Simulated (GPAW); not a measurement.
# SiC (Moissanite 3C) (F-43m) in GPAW: notebook

The runs below take SiC (Moissanite 3C) through equation of state, band structure, with MS2, PBE, RPBE+D3(BJ).

Program: GPAW 26.7.0. These are calculated values, not measurements. Logs are shortened: lines on timing, memory, paths and dates and some standing lists are left out, and cuts for length are marked. The log counts tension as positive stress, the text compression.

## 1. Starting point

Symmetry: F-43m, No. 216, cubic system. Conventional cell: a = 4.358 Å, b = 4.358 Å, c = 4.358 Å, α = 90.00°, β = 90.00°, γ = 90.00°. Si (site symmetry -43m) has 4 C at 1.89 Å as nearest neighbours. C (site symmetry -43m) is surrounded by 4 Si at 1.89 Å.

## 2. Equation of state, MS2

File run.py:

```python
from ase import Atoms
from ase.eos import EquationOfState
from ase.io import Trajectory
from ase.units import GPa
from gpaw import GPAW, PW

atoms = Atoms(['Si', 'C'],
              cell=[[0.0, 2.179, 2.179],
                    [2.179, 0.0, 2.179],
                    [2.179, 2.179, 0.0]],
              scaled_positions=[[0.0, 0.0, 0.0],
                                [0.75, 0.75, 0.75]],
              pbc=True)

traj = Trajectory('eos.traj', 'w')
volumes, energies = [], []
for x in [0.94, 0.96, 0.98, 1.0, 1.02, 1.04, 1.06]:
    a = atoms.copy()
    a.set_cell(atoms.cell * x**(1 / 3), scale_atoms=True)
    calc = GPAW(mode=PW(800),
                xc='MGGA_X_MS2+GGA_C_REGTPSS',
                kpts={'size': (10, 10, 10), 'gamma': True},
                occupations={'name': 'fermi-dirac', 'width': 0.05},
                nbands=11,
                convergence={'density': 1e-05, 'energy': 1e-05},
                maxiter=150,
                txt=f'eos-{x:.2f}.txt')
    a.calc = calc
    energies.append(a.get_potential_energy(force_consistent=True))
    volumes.append(a.get_volume())
    p = -a.get_stress()[:3].mean() / GPa
    calc.write(f'eos-{x:.2f}.gpw')
    traj.write(a)
    print(f'{x:.2f} {volumes[-1]:10.4f} A^3 {energies[-1]:14.6f} eV {p:9.3f} GPa', flush=True)

v0, e0, B = EquationOfState(volumes, energies, eos='birchmurnaghan').fit()
print(f'V0 = {v0:.4f} A^3, E0 = {e0:.6f} eV, B0 = {B / GPa:.2f} GPa')
```

Potentials or basis: GPAW PAW data sets (gpaw-data 1.2.1), pw.

Launch:

```console
$ OMP_NUM_THREADS=1 python run.py
```

Log:

```text
__  _  _
 | _ |_)|_||  |
 |__||  | ||/\| - 26.7.0

Input parameters:
  mode=PW(ecut=800.0),
  convergence={'density': 1e-05, 'energy': 1e-05},
  kpts=MonkhorstPack(size=(10, 10, 10), gamma=True),
  maxiter=150,
  nbands=11,
  occupations=Occupations(name='fermi-dirac', width=0.05),
  xc=XC(name='MGGA_X_MS2+GGA_C_REGTPSS')

Diagonalizing LCAO Hamiltonian
Converting LCAO to pw mode

                 C

       Si

Atoms  # Å, Bohr magnetons
|   | symbol |        x |        y |        z |    initial magnetic moments |
|---|--------|----------|----------|----------|-----------------------------|
| 0 |     Si | 0.000000 | 0.000000 | 0.000000 | ( 0.0000,  0.0000,  0.0000) |
| 1 |      C | 3.201777 | 3.201777 | 3.201777 | ( 0.0000,  0.0000,  0.0000) |

Unit cell  # Å
| periodic |        x |        y |        z |  lengths |    angles |
|----------|----------|----------|----------|----------|-----------|
|      yes | 0.000000 | 2.134518 | 2.134518 | 3.018664 | 60.000000 |
|      yes | 2.134518 | 0.000000 | 2.134518 | 3.018664 | 60.000000 |
|      yes | 2.134518 | 2.134518 | 0.000000 | 3.018664 | 60.000000 |

Number of symmetries: 24
Symmetry operations  # r_c * U_cc + t_c -> r_c
|    | kind |            matrix            |
|----|------|------------------------------|
|  0 |  E   |  1, 0, 0,  0, 1, 0,  0, 0, 1 |
|  1 |  σ   |  1, 0, 0,  0, 0, 1,  0, 1, 0 |
|  2 |  σ   |  1, 0,-1,  0, 1,-1,  0, 0,-1 |
|  3 |  C3  |  1, 0,-1,  0, 0,-1,  0, 1,-1 |
|  4 |  C3  |  1,-1, 0,  0,-1, 1,  0,-1, 0 |
|  5 |  σ   |  1,-1, 0,  0,-1, 0,  0,-1, 1 |
|  6 |  σ   |  0, 1, 0,  1, 0, 0,  0, 0, 1 |
|  7 |  C3  |  0, 1, 0,  0, 0, 1,  1, 0, 0 |
|  8 |  C2  |  0, 1,-1,  1, 0,-1,  0, 0,-1 |
|  9 |  S4  |  0, 1,-1,  0, 0,-1,  1, 0,-1 |
| 10 |  C3  |  0, 0, 1,  1, 0, 0,  0, 1, 0 |
| 11 |  σ   |  0, 0, 1,  0, 1, 0,  1, 0, 0 |
| 12 |  S4  |  0, 0,-1,  1, 0,-1,  0, 1,-1 |
| 13 |  C3  |  0, 0,-1,  0, 1,-1,  1, 0,-1 |
| 14 |  S4  |  0,-1, 1,  1,-1, 0,  0,-1, 0 |
| 15 |  C2  |  0,-1, 1,  0,-1, 0,  1,-1, 0 |
| 16 |  C3  |  0,-1, 0,  1,-1, 0,  0,-1, 1 |
| 17 |  S4  |  0,-1, 0,  0,-1, 1,  1,-1, 0 |
| 18 |  S4  | -1, 1, 0, -1, 0, 1, -1, 0, 0 |
| 19 |  C3  | -1, 1, 0, -1, 0, 0, -1, 0, 1 |
| 20 |  C3  | -1, 0, 1, -1, 1, 0, -1, 0, 0 |
| 21 |  S4  | -1, 0, 1, -1, 0, 0, -1, 1, 0 |
| 22 |  σ   | -1, 0, 0, -1, 1, 0, -1, 0, 1 |
| 23 |  C2  | -1, 0, 0, -1, 0, 1, -1, 1, 0 |

BZ-sampling:
  Number of BZ points: 1000
  Number of IBZ points: 47

  Monkhorst-Pack size: [10, 10, 10]
  Monkhorst-Pack shift: [0.05, 0.05, 0.05]

K-points  # in reciprocal-cell coordinates
|     |                                coordinates |     weight |
|-----|--------------------------------------------|------------|
|   0 | (  0.00000000,   0.00000000,   0.00000000) | 0.00100000 |
|   1 | (  0.10000000,   0.10000000,   0.00000000) | 0.00600000 |
|   2 | (  0.10000000,   0.10000000,   0.10000000) | 0.00800000 |
|   3 | (  0.20000000,   0.10000000,   0.10000000) | 0.01200000 |
|   4 | (  0.20000000,   0.20000000,   0.00000000) | 0.00600000 |
|   5 | (  0.20000000,   0.20000000,   0.10000000) | 0.02400000 |
|   6 | (  0.20000000,   0.20000000,   0.20000000) | 0.00800000 |
|   7 | (  0.30000000,   0.20000000,   0.10000000) | 0.02400000 |
|   8 | (  0.30000000,   0.20000000,   0.20000000) | 0.02400000 |
|   9 | (  0.30000000,   0.30000000,   0.00000000) | 0.00600000 |
| ... |                                            |            |
|  46 | (  0.50000000,   0.50000000,   0.50000000) | 0.00400000 |

Plane wave coefficients: 1010
Cutoff: 800.0 eV

Spin-components: 1 (collinear spins)
Bands:           11
Projectors:      10
Spin-degeneracy: 2
Datatype:        complex128

Parallelization:
  kpt:    1
  domain: 1
  band:   1

Density:
  Valence electrons: 8.0
  Components: 1
  Grid points: [20 20 20]
  Charge: 0.0  # |e|

Potential:
  Grid points: [20 20 20]

species:
  Si:
    name:    Silicon
    Z:       14.0
    valence: 4
    core:    10
    charge:  0.0  # [|e|]
    compensation charges:
      type: gauss
      rc: 0.33  # [Å]
      lmax: 2
    cutoffs:
      filter: 1.86  # [Å]
      core: 2.06  # [Å]
    projectors
    | kind |    occ | energy [eV] | rcut [Å] |
    |------|--------|-------------|----------|
    |   3s |  2.000 |     -10.812 |    1.058 |
    |   3p |  2.000 |      -4.081 |    1.058 |
    |    s |        |      16.399 |    1.058 |
    |    p |        |      23.130 |    1.058 |
    |    d |        |       0.000 |    1.058 |

    Using partial waves for Si as LCAO basis

  C:
    name:    Carbon
    Z:       6.0
    valence: 4
    core:    2
    charge:  0.0  # [|e|]
    compensation charges:
      type: gauss
      rc: 0.20  # [Å]
      lmax: 2
    cutoffs:
      filter: 1.14  # [Å]
      core: 1.14  # [Å]
    projectors
    | kind |    occ | energy [eV] | rcut [Å] |
    |------|--------|-------------|----------|
    |   2s |  2.000 |     -13.751 |    0.635 |
    |   2p |  2.000 |      -5.284 |    0.635 |
    |    s |        |      13.461 |    0.635 |
    |    p |        |      21.927 |    0.635 |
    |    d |        |       0.000 |    0.635 |

    Using partial waves for C as LCAO basis

Reference energy: -8913.972366  # eV

eigensolver:
  PPCG
  Converge bands: occupied
  niter=2

density mixing:
  MSR1-Mixer
  Pratt-step length: 0.05
  Maximum mixing coefficient: 0.75
  Old densities: 10
  SVD Regularization: 0.005
  Good broyden scale: 1.0
  Trust region scale: 1.0
  Backstep threshold: 4.0
  History deletion threshold: 6.0
  Fourier metric: weight=20.0, sigma=0.015

occupation numbers:
  Fermi-Dirac:
    width: 0.0500  # eV

poisson solver:
  ecut: 6400.0  # eV

xc functional:
  name: MGGA_X_MS2+GGA_C_REGTPSS with 2 nearest neighbor stencil

convergence criteria:
- Maximum integral of absolute [dens]ity change: 1e-05 electrons / valence electron
- Maximum [total energy] change in last 3 cyles: 1e-05 eV / valence electron
- Maximum integral of absolute [eigenst]ate change: 4e-08 eV^2 / valence electron
maximum number of iterations: 150

SCF iterations
|iter     | |      energy | eigst |  dens |
|---------|-|-------------|-------|-------|
|iter:   1| |  -30.425800 | -0.05 |       |
|iter:   2| |  -21.482865 | -1.03 | -0.57 |
|iter:   3| |  -21.330147 | -0.38 | -0.61 |
|iter:   4| |  -21.005861 | -1.23 | -0.86 |
|iter:   5| |  -21.069058 | -2.59 | -1.30 |
|iter:   6| |  -21.069664 | -3.41 | -2.16 |
|iter:   7| |  -21.069847 | -4.48 | -2.51 |
|iter:   8| |  -21.069861 | -6.31 | -3.48 |
|iter:   9| |  -21.069862c| -7.25 | -4.01 |
|iter:  10| |  -21.069862c| -8.50c| -4.58 |
|iter:  11| |  -21.069862c| -8.05c| -5.20c|

Converged in 11 steps
Energy contributions relative to reference atoms: (reference = -8913.972366)

Energy contributions:
  Kinetic:          18.958610
  Coulomb:         -14.846062
  Zero:             -0.045125
  External:          0.000000
  Xc:              -25.137284
  Entropy:          -0.000000
  Spinorbit:         0.000000
  ----------------------------
  Free energy:     -21.069862
  Extrapolated:    -21.069862

dipole moment: (-7.847866, -7.847866, -7.847866)  # |e|*Ang

Fermi level: 9.557
Eigenvalues  # (at kpt = [0.000, 0.000, 0.000])
| band index |      eig [eV] | occ [0-2] |
|------------|---------------|-----------|
|          0 |        -7.778 |     2.000 |
|          1 |         8.735 |     2.000 |
|          2 |         8.735 |     2.000 |
|          3 |         8.735 |     2.000 |
|          4 |        16.389 |     0.000 |
|          5 |        17.243 |     0.000 |
|          6 |        17.243 |     0.000 |
|          7 |        17.243 |     0.000 |
|          8 |        24.430 |     0.000 |
|          9 |        24.430 |     0.000 |
|         10 |        26.833 |     0.000 |

Gap: 1.604 eV
Transition (v -> c):
  (s=0, k=0, n=3, [0.00, 0.00, 0.00]) -> (s=0, k=41, n=4, [0.50, 0.50, 0.00])
Direct/indirect transitions are different
Direct gap: 4.940 eV
Transition at: (s=0, k=41, n=3, [0.50, 0.50, 0.00])

Stress tensor  # eV/Ang^3
|         x |         y |         z |
|-----------|-----------|-----------|
| -0.105937 | -0.000000 | -0.000000 |
| -0.000000 | -0.105937 |  0.000000 |
| -0.000000 |  0.000000 | -0.105937 |

# Writing to eos-0.94.gpw (mode='')
```

Wall time 3.5 min (1 thread of Arm Neoverse V2, shared host); peak memory 0.45 GiB.

What came out:

* Equilibrium volume: 10.39 Å³/atom (rough: see the caveat)
* Bulk modulus: 229 GPa (rough)

Energy against volume, from the lowest point:
```
volume (Å³/atom)  energy (meV/atom)
           9.725              33.77
           9.932              15.45
          10.139               4.40
          10.346               0.00
          10.553               1.59
          10.760               8.67
          10.967              20.66
```

Caveat: the PAW data sets were made with another functional, which shifts forces and pressure a little.

## 3. Band structure, PBE

File run.py:

```python
from ase.dft.bandgap import bandgap
from ase.io import read, write
from gpaw import GPAW

atoms = read('POSCAR')

calc = GPAW(mode='lcao',
            h=0.2,
            basis='dz(dzp)',
            xc='PBE',
            kpts={'size': (10, 10, 10), 'gamma': True},
            occupations={'name': 'fermi-dirac', 'width': 0.05},
            convergence={'density': 1e-05, 'energy': 1e-05},
            maxiter=150,
            txt='gpaw.txt')
atoms.calc = calc
energy = atoms.get_potential_energy()
forces = atoms.get_forces()
calc.write('gs.gpw')
write('result.traj', atoms)
print(f'Energy: {energy:.6f} eV')
print('Forces (eV/A):')
print(forces.round(4))
print('Fermi level:', round(calc.get_fermi_level(), 4), 'eV')
print(f'Gap: {bandgap(calc)[0]:.4f} eV, direct: {bandgap(calc, direct=True)[0]:.4f} eV')

path = atoms.cell.bandpath('GXWKGLUWLK,UX', npoints=60, eps=1e-4)
bs_calc = calc.fixed_density(kpts=path, symmetry='off', txt='bands.txt')
bs = bs_calc.band_structure()
bs.write('bs.json')
print(f'Gap on the path: {bandgap(bs_calc)[0]:.4f} eV')
```

File POSCAR:

```
SiC
1.0
    0.0000000000      2.1790000000      2.1790000000
    2.1790000000      0.0000000000      2.1790000000
    2.1790000000      2.1790000000      0.0000000000
Si C
1 1
Direct
    0.0000000000      0.0000000000      0.0000000000
    0.7500000000      0.7500000000      0.7500000000
```

Potentials or basis: GPAW PAW data sets (gpaw-data 1.2.1), lcao:dz(dzp).

Launch:

```console
$ OMP_NUM_THREADS=1 python run.py
```

Wall time 18 s (1 thread of Arm Neoverse V2, shared host); peak memory 0.14 GiB.

These settings aren't checked as converged: the numbers below hold their error.

What came out:

| Property | Result |
| --- | --- |
| Free energy | -13.3897 eV |
| Band gap on the k mesh | 1.43 eV, indirect (least direct gap 5.21 eV) |
| Band gap along the path | 1.43 eV, indirect (least direct gap 5.21 eV) |

Caveat: the real-space grid adds noise to forces; the basis of atomic orbitals isn't converged, which shifts pressures, moduli and gaps.

(Continued in part 2 of 2.)
